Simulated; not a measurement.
In: the effect of functional

Crystal: In.

```
In
1.0
    -1.64686    1.64686    2.50625
     1.64686   -1.64686    2.50625
     1.64686    1.64686   -2.50625
In
1
Direct
  0.00000 0.00000 0.00000
```

The cell isn't the ideal one: volume scaled by 1.04.

Alike in all runs:

- Program: an electronic-structure code
- Task: single point
- Potentials or basis: all-electron LAPW, scalar-relativistic
- Cutoff: 173 eV (chosen from the basis error)
- Basis error allowed: 0.001 eV/atom
- k mesh: 11 × 11 × 11
- Occupations: fermi-dirac, width 0.05 eV
- Spin: no spin polarisation

```csv
functional,pressure (GPa)
LDA,-3.8
PBEsol,-2.3
r2SCAN,?
```

**Question.** What does the run with functional r2SCAN give?

**Answer.** Pressure -1.3 GPa.

Runs at the PBE level aren't shown here.

Time and hardware: 3 timed runs behind this needed 6 to 7.4 s of wall time each, on one thread of Intel Xeon Platinum 8488C (Sapphire Rapids). The hosts were shared, and the program was a development build.
